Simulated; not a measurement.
# CaS (Oldhamite) (Fm-3m) in the unnamed code: notebook

One crystal, CaS (Oldhamite), is run at these levels: HSE06, PBE0; tasks: band structure, single point, equation of state.

Program: the unnamed code. These are calculated values, not measurements. Logs are shortened: lines on timing, memory, paths and dates and some standing lists are left out, and cuts for length are marked.

### Step 1. Starting point

The structure is cubic, space group Fm-3m (No. 225). Conventional cell: a = 5.686 Å, b = 5.686 Å, c = 5.686 Å, α = 90.00°, β = 90.00°, γ = 90.00°. Ca (site symmetry m-3m) is surrounded by 6 S at 2.84 Å. S (site symmetry m-3m) has 6 Ca at 2.84 Å as nearest neighbours.

### Step 2. Band structure, HSE06

input reads:

```
crystal:
  lattice:
    - [0.0, 2.843, 2.843]
    - [2.843, 0.0, 2.843]
    - [2.843, 2.843, 0.0]
  atoms:
    - { symbol: Ca, position: [0.0, 0.0, 0.0] }
    - { symbol: S, position: [0.5, 0.5, 0.5] }
hamiltonian:
  xc: hse06
  pseudopotentials: { kind: paw }
kpoints:
  mp_grid: { grid: [6, 6, 6] }
  band_path:
    path:
      - [[0.0, 0.0, 0.0], [0.5, 0.0, 0.5], [0.5, 0.25, 0.75], [0.375, 0.375, 0.75], [0.0, 0.0, 0.0], [0.5, 0.5, 0.5], [0.625, 0.25, 0.625], [0.5, 0.25, 0.75], [0.5, 0.5, 0.5], [0.375, 0.375, 0.75]]
      - [[0.625, 0.25, 0.625], [0.5, 0.0, 0.5]]
    npoints: 4
scf:
  occupations: { method: fermi_dirac, width: 0.05 }
  n_extra_bands: 6
output:
  forces: true
  stress: true
  eigenvalues: true
  fatbands: false
```

Potentials or basis: unnamed-code PAW.

The program printed:

```text
Warning: output.stress: scf.convergence.dr2_threshold = 1e-7 eV (the SCF's general default) is looser than the 2e-10 eV advised for a printed stress (1e-10 eV for each atom of the cell: 2). What an SCF threshold leaves in a stress goes as its square root, and in the free energy as the threshold itself, and one threshold admits the most on a small cell: of the crystals measured, under no hybrid functional and no lock of the moments, on runs that ended without the residual-converged pass, on stresses that held no estimate of that error, the worst erred by over 100 MPa in a component at 1e-7 eV an atom and by under 5 at 1e-10. Set scf.convergence.dr2_threshold to 2e-10 eV or tighter. The threshold is an SCF's pass mark: one that does not reach it within its budget of iterations ends unconverged, or closes short of it on a stop that the run arms, and scf.convergence.dr2_threshold's page says what that costs each kind of run
Warning: output.stress: scf.exx.energy_threshold = 1e-6 eV is looser than the 2e-8 eV advised for a stress under a hybrid functional (1e-8 eV for each atom of the cell: 2). Every SCF of the exchange loop can meet its threshold on dr2 while the loop round them stops early: no threshold on dr2 bounds what that leaves in the stress. Set scf.exx.energy_threshold to 2e-8 eV or tighter. The threshold is the loop's pass mark: a loop that does not reach it within its budget of cycles ends unconverged, and scf.exx.energy_threshold's page has the law
scf.n_extra_bands = 6 over 8 filled bands (N_el = 16.0): the run solves 14 bands
GPUs: using 1 of 1 available (devices: 1).
Engine: dft, x86_64-unknown-linux-gnu
Pseudopotentials: kind: paw
Pseudopotential: Ca, paw, valence charge 10, recommended cutoff 420 eV (normal), Ca.paw
Pseudopotential: S, paw, valence charge 6, recommended cutoff 420 eV (normal), S.paw
Functional definition: HSE06
  parameter a = 0.25
  parameter omega = 0.11/bohr
  exchange = pbe_x - a*pbe_x_sr(omega) + a*exact_x_sr(omega)
  correlation = pbe_c
device memory: the entry about to start is reckoned to put 0.5 GiB on a device that reports 63.9 GiB free (of which the cap on the GPU budget leaves the run 18.0 GiB)
GPU FFT provider: cuFFT
GPU libraries: cuBLAS 13.8.2, cuFFT 12.4.0, cuSOLVER 12.3.4
Crystal: 2 atoms, lattice volume = 45.958 Å³
Basis set: ecut = 420 eV, 893 PW (Γ), exchange–correlation on 54×54×54 points (8 copies of the dense FFT grid, shifted against one another)
Bands: 14, of which v1, the nominal top of the filled ones, is band 8 counted from 1 (7 counted from 0)
Symmetry: 48 space group operations
Space group: Fm-3m (ITA 225), of the structure as read, at distance tolerance 3.6e-5 Å
k-points: 16 of 216
Non-local potential: Ca, projectors of the file, l = 0: 3, l = 1: 2, l = 2: 2
Non-local potential: S, projectors of the file, l = 0: 2, l = 1: 2, l = 2: 2
PAW form: soft (Blöchl's): semilocal exchange-correlation on the pseudo side does not see the compensation charge
PAW frozen core: Ca, regenerated for the run's functional, and the local potential with it (the file was generated under x = pbe(κ = 0.804, μ = 0.2195149727645171), c = pbe(β = 0.06672455060314922))
PAW frozen core: S, regenerated for the run's functional, and the local potential with it (the file was generated under x = pbe(κ = 0.804, μ = 0.2195149727645171), c = pbe(β = 0.06672455060314922))
PAW one-centre angular grid: Ca, 110 points (default); XC on 64 Gauss nodes
PAW one-centre angular grid: S, 110 points (default); XC on 64 Gauss nodes
Initial density: superposition of atomic densities (neutral atoms: chi_scale 0, normalization atom), corrected by the library's trained network
Initial wavefunctions: pseudopotential atomic-orbital guess
GPU buffer pool allocated for 19683 grid points (all kernels)
GPU transforms: local potential and band sums: pruned to the plane-wave sphere, on 25×27×27
Functional: x = pbe(κ = 0.804, μ = 0.2195149727645171), c = pbe(β = 0.06672455060314922), warm-up for x = pbe(κ = 0.804, μ = 0.2195149727645171) + 0.25 (exact − pbe) at short range (hse, ω = 0.20786987370883472 Å⁻¹), c = pbe(β = 0.06672455060314922); HSE06 as pw.x's `hse` composes it (authors' and Libxc's form: `xc: wpbeh`)
SCF iter   1: F=—  HF=-2723.258615 eV  |F-HF|=—  |Δ(HF+E_count)|=         —  Δρ=7.08e-4  dr2=3.44e-4  ethr=1.77e-3  ⟨swp⟩=2.0  Hψ=1736  notcnv=0
preconditioner: auto → none  [insulator: Δε(μ)=2.334 eV  Ē_g=16.909 eV  σ=0.050 eV  W_gap=1.00  n_scr=14 (ndim 8)  ℏωp=20.5 eV  f_vac=0.000  D(μ)=0.00/eV (n_scr^D=0)]
iter 2 solved again at ethr=1.14e-7 eV; its pass at ethr=2.15e-6 eV (dr2=1.82e-5 eV) is discarded
SCF iter   2: F=-2723.258564 eV  HF=-2723.258547 eV  |F-HF|=1.74e-5  |Δ(HF+E_count)|=   6.80e-5  Δρ=2.00e-4  dr2=1.80e-5  ethr=1.14e-7  ⟨swp⟩=2.7  Hψ=860  notcnv=0
SCF 1 stopped early in 2 iterations: F = -2723.258564 eV  dr2 = 1.80e-5
device memory: the entry about to start is reckoned to put 1.1 GiB on a device that reports 68.0 GiB free (of which the cap on the GPU budget leaves the run 18.0 GiB)
GPU FFT provider: cuFFT
GPU libraries: cuBLAS 13.8.2, cuFFT 12.4.0, cuSOLVER 12.3.4
Initial density: handed on by an earlier stage of this run
Initial wavefunctions: those handed on with the density
GPU buffer pool allocated for 19683 grid points (all kernels)
GPU transforms: local potential and band sums: pruned to the plane-wave sphere, on 25×27×27
Functional: x = pbe(κ = 0.804, μ = 0.2195149727645171) + 0.25 (exact − pbe) at short range (hse, ω = 0.20786987370883472 Å⁻¹), c = pbe(β = 0.06672455060314922); HSE06 as pw.x's `hse` composes it (authors' and Libxc's form: `xc: wpbeh`)
Exchange kernel: α = 0.2500, screened, ω = 0.2079 Å⁻¹, Wigner–Seitz truncation, v(0) = 1046.6555 eV·Å³, q-mesh 6×6×6, nearest image of the exchange supercell L = 24.12 Å, pair-density grid 15×15×15, without the augmentation charges, whose exchange is taken in its separable form by FFT convolution over the k-point mesh (sized by the pseudopotential files, 24×24×24 at the most), smooth part of the exact exchange by density-matrix convolution in up to 2.12 GiB of GPU memory as planned if the GPU has room (build and FFT work areas not counted)
Frozen-core exchange: fock
SCF iter   1: F=—  HF=-2724.804842 eV  |F-HF|=—  |Δ(HF+E_count)|=         —  Δρ=4.12e-3  dr2=1.43e-2  ethr=1.13e-6  ⟨swp⟩=9.5  Hψ=1331  notcnv=0
preconditioner: auto → none  [insulator: Δε(μ)=3.468 eV  Ē_g=11.829 eV  σ=0.050 eV  W_gap=1.00  n_scr=14 (ndim 8)  ℏωp=15.5 eV  f_vac=0.000  D(μ)=0.00/eV (n_scr^D=0)]
SCF iter   2: F=—  HF=-2724.799044 eV  |F-HF|=—  |Δ(HF+E_count)|=   5.80e-3  Δρ=1.74e-3  dr2=1.34e-3  ethr=1.13e-6  ⟨swp⟩=4.4  Hψ=852  notcnv=0
SCF iter   3: F=—  HF=-2724.802353 eV  |F-HF|=—  |Δ(HF+E_count)|=   3.31e-3  Δρ=9.40e-4  dr2=3.70e-4  ethr=1.13e-6  ⟨swp⟩=4.5  Hψ=762  notcnv=0
SCF iter   4: F=—  HF=-2724.802226 eV  |F-HF|=—  |Δ(HF+E_count)|=   1.26e-4  Δρ=3.45e-4  dr2=5.24e-5  ethr=1.13e-6  ⟨swp⟩=2.3  Hψ=358  notcnv=0
SCF iter   5: F=—  HF=-2724.802216 eV  |F-HF|=—  |Δ(HF+E_count)|=   1.05e-5  Δρ=2.24e-5  dr2=6.09e-6  ethr=2.41e-7  ⟨swp⟩=2.0  Hψ=352  notcnv=0
SCF iter   6: F=—  HF=-2724.802262 eV  |F-HF|=—  |Δ(HF+E_count)|=   4.67e-5  Δρ=7.94e-5  dr2=5.44e-6  ethr=9.44e-10  ⟨swp⟩=5.3  Hψ=979  notcnv=0  defer=1
SCF iter   7: F=-2724.802260 eV  HF=-2724.802260 eV  |F-HF|=6.81e-9  |Δ(HF+E_count)|=   1.93e-6  Δρ=7.81e-6  dr2=1.48e-7  ethr=9.44e-10  ⟨swp⟩=4.9  Hψ=574  notcnv=0
SCF 2 stopped early in 7 iterations: F = -2724.802260 eV  dr2 = 1.48e-7
hybrid outer 1: dexx = +4.032e-3 eV, tail = 4.75e-6 eV
GPU FFT provider: cuFFT
GPU libraries: cuBLAS 13.8.2, cuFFT 12.4.0, cuSOLVER 12.3.4
GPU buffer pool allocated for 19683 grid points (all kernels)
GPU transforms: local potential and band sums: pruned to the plane-wave sphere, on 25×27×27
Exchange kernel: α = 0.2500, screened, ω = 0.2079 Å⁻¹, Wigner–Seitz truncation, v(0) = 1046.6555 eV·Å³, q-mesh 6×6×6, nearest image of the exchange supercell L = 24.12 Å, pair-density grid 15×15×15, without the augmentation charges, whose exchange is taken in its separable form by FFT convolution over the k-point mesh (sized by the pseudopotential files, 24×24×24 at the most), smooth part of the exact exchange by density-matrix convolution in up to 2.12 GiB of GPU memory as planned if the GPU has room (build and FFT work areas not counted)
Frozen-core exchange: fock
SCF iter   1: F=—  HF=-2724.802250 eV  |F-HF|=—  |Δ(HF+E_count)|=         —  Δρ=3.39e-5  dr2=2.57e-7  ethr=1.48e-7  ⟨swp⟩=4.6  Hψ=617  notcnv=0
preconditioner: auto → none  [insulator: Δε(μ)=3.399 eV  Ē_g=11.705 eV  σ=0.050 eV  W_gap=1.00  n_scr=14 (ndim 8)  ℏωp=15.5 eV  f_vac=0.000  D(μ)=0.00/eV (n_scr^D=0)]
SCF iter   2: F=—  HF=-2724.802250 eV  |F-HF|=—  |Δ(HF+E_count)|=   6.97e-8  Δρ=1.39e-5  dr2=2.05e-8  ethr=1.27e-9  ⟨swp⟩=3.1  Hψ=449  notcnv=0
SCF iter   3: F=-2724.802250 eV  HF=-2724.802250 eV  |F-HF|=1.51e-9  |Δ(HF+E_count)|=   3.52e-9  Δρ=1.76e-6  dr2=6.63e-9  ethr=9.71e-11  ⟨swp⟩=3.6  Hψ=517  notcnv=0
SCF 3 converged in 3 iterations: F = -2724.802250 eV  dr2 = 6.63e-9
  Residual-converged pass: ⟨swp⟩=2.9  Hψ=398  notcnv=0  max |occ|·‖R‖ = 2.4e-6 eV (tolerance 2.4e-6 eV)  dr2=6.74e-9  dr2_onsite=8.04e-11  max |Δocc| = 7.8e-27
hybrid outer 2: dexx = +5.533e-8 eV, tail = 1.48e-8 eV, Δε = 8.28e-4 eV (about 5.18e-5 eV left of the loop's levels)
device memory: the entry about to start is reckoned to put 0.4 GiB on a device that reports 62.3 GiB free (of which the cap on the GPU budget leaves the run 18.0 GiB)
NSCF: frozen V_eff on 42 k-points, pencils in batches of 32, up to order 64
hybrid SCF converged: 2 outer / 10 inner (+2 warm-up), last move |dexx| = 5.53e-8 eV, tail = 1.48e-8 eV
Stability not checked: this state was not tested for a lower state beside it, because the functional holds exact exchange (a hybrid, or Hartree-Fock), whose exchange loop this test does not read (fock_operator; see scf.lower_state_search)
Free energy (F): -2724.802250 eV
Frozen-core exchange: fock
Harris-Foulkes:  -2724.802250 eV  (|F-HF|=1.51e-9)
Internal energy: -2724.802250 eV  (E = F + TS)
E sigma→0 (E₀):  -2724.802250 eV
Fermi energy:    7.088308 eV
--- Per-component energies (eV) ---
  E_band       = -161.883328
  E_kinetic    = 386.401001
  E_local      = -819.462029  (includes V_loc(G=0)·N_el)
  E_nonlocal   = 91.177048
  E_hartree    = 268.723824
  E_xc         = -189.035944
  E_vxc        = -207.795263  (∫ρ·V_xc dr)
  E_exx        = -40.182779  (= α·E_x^exact, valence–valence)
  E_paw        = -1467.043702  (= ΣΔE_a)
  E_vpaw       = -69.286027  (= ΣTr[D̂ρ^β])
  E_aug_tail   = -0.000004  (compensation charges beyond the density's cutoff)
  E_ewald      = -955.134092
  E_core_change = -0.245574  (= ΣΔE_core)
  E_smearing   = -0.000000  (= −TS)
  E_closure    = -0.000000  (closes the sum)
  Σ components = -2724.802250   (vs F -2724.802250, Δ=0.00e0)
--- Forces (eV/Å), atoms counted from 1 ---
  atom   1  Ca    -0.00000000     0.00000000     0.00000000
  atom   2  S     -0.00000000     0.00000000     0.00000000
  max |Σ_I F_I| component: 7.27e-27 eV/Å
--- Stress (GPa, compression-positive) ---
        0.404583      -0.000000      -0.000000
        0.000000       0.404583       0.000000
       -0.000000       0.000000       0.404583
  P = ⅓ Tr σ = 0.4046 GPa (4.046 kbar)
--- Band table (eV; the first three rows and the last of 16) ---
  k-point 0: bands = ["-36.7910", "-16.2943", "-16.2943", "-16.2943", "-7.1270", "5.3890", "5.3890", "5.3890", "10.6027", "10.8657", "10.8657", "10.8657", "11.5366", "11.5366"]
  k-point 1: bands = ["-36.7879", "-16.3429", "-16.2971", "-16.2971", "-6.9172", "4.2807", "5.0133", "5.0133", "10.7783", "11.3040", "11.3040", "11.9446", "12.2817", "12.2817"]
  k-point 2: bands = ["-36.7817", "-16.4370", "-16.3027", "-16.3027", "-6.4613", "2.6749", "4.4151", "4.4151", "11.0599", "12.3773", "12.3773", "13.4594", "13.9443", "13.9443"]
  k-point 15: bands = ["-36.7745", "-16.4097", "-16.3685", "-16.3561", "-6.3174", "3.0918", "3.8426", "3.8827", "10.2209", "12.6911", "12.8359", "13.5563", "14.0041", "14.6888"]
```

It took 36 s on 1 × NVIDIA H100 80GB HBM3 with 2 threads of AMD EPYC 7R13 (Zen 3), shared host; peak memory 2 GiB.

Results:

| Item | Value |
| --- | --- |
| Free energy | -2724.8022 eV |
| Pressure | 0.4 GPa |
| Band gap on the k mesh | 3.40 eV, indirect (least direct gap 4.31 eV) |
| Band gap along the path | 3.40 eV, indirect (least direct gap 4.31 eV) |

Levels at the corners of the path, in eV from the valence-band top:
```csv
point,band 5,band 6,band 7,band 8,band 9,band 10,band 11,band 12
Γ,-12.52,0.00,0.00,0.00,5.21,5.48,5.48,5.48
X,-11.80,-2.56,-0.91,-0.91,3.40,7.14,7.14,8.51
W,-11.67,-1.97,-1.97,-1.68,6.15,6.15,7.37,8.11
K,-11.69,-2.27,-2.04,-1.12,4.84,7.91,7.92,8.16
Γ,-12.52,0.00,0.00,0.00,5.21,5.48,5.48,5.48
L,-11.60,-3.40,-1.22,-1.22,6.19,7.67,7.91,7.91
U,-11.69,-2.27,-2.04,-1.12,4.84,7.91,7.92,8.16
W,-11.67,-1.97,-1.97,-1.68,6.15,6.15,7.37,8.11
L,-11.60,-3.40,-1.22,-1.22,6.19,7.67,7.91,7.91
K,-11.69,-2.27,-2.04,-1.12,4.84,7.91,7.92,8.16
U,-11.69,-2.27,-2.04,-1.12,4.84,7.91,7.92,8.16
X,-11.80,-2.56,-0.91,-0.91,3.40,7.14,7.14,8.51
```

Caveat: the PAW data sets come from PBE, with cores solved anew for the run's functional, which leaves a small shift of forces and pressure; the thresholds are loose for stress.

### Step 3. Band structure, PBE0

input: that of step 2 with these lines changed.

```diff
@@ -9,3 +9,3 @@
 hamiltonian:
-  xc: hse06
+  xc: pbe0
   pseudopotentials: { kind: paw }
```

Potentials or basis: unnamed-code PAW.

It took 1.7 min on 1 × NVIDIA H100 80GB HBM3 with 2 threads of AMD EPYC 7R13 (Zen 3), shared host; peak memory 1.8 GiB.

Results (log left out):

| Item | Value |
| --- | --- |
| Free energy | -2725.2466 eV |
| Pressure | 0.3 GPa |
| Band gap on the k mesh | 4.10 eV, indirect (least direct gap 5.03 eV) |
| Band gap along the path | 4.10 eV, indirect (least direct gap 5.03 eV) |

Levels at the corners of the path, in eV from the valence-band top:
```csv
point,band 5,band 6,band 7,band 8,band 9,band 10,band 11,band 12
Γ,-12.58,0.00,0.00,0.00,5.90,6.21,6.21,6.21
X,-11.87,-2.61,-0.93,-0.93,4.10,7.87,7.88,9.26
W,-11.74,-2.02,-2.02,-1.72,6.88,6.88,8.11,8.86
K,-11.75,-2.32,-2.09,-1.14,5.55,8.65,8.67,8.91
Γ,-12.58,0.00,0.00,0.00,5.90,6.21,6.21,6.21
L,-11.66,-3.46,-1.26,-1.26,6.89,8.42,8.66,8.66
U,-11.75,-2.32,-2.09,-1.14,5.55,8.65,8.67,8.91
W,-11.74,-2.02,-2.02,-1.72,6.88,6.88,8.11,8.86
L,-11.66,-3.46,-1.26,-1.26,6.89,8.42,8.66,8.66
K,-11.75,-2.32,-2.09,-1.14,5.55,8.65,8.67,8.91
U,-11.75,-2.32,-2.09,-1.14,5.55,8.65,8.67,8.91
X,-11.87,-2.61,-0.93,-0.93,4.10,7.87,7.88,9.26
```

Caveat: the PAW data sets come from PBE, with cores solved anew for the run's functional, which leaves a small shift of forces and pressure; the thresholds are loose for stress.

(Continued in part 2 of 2.)
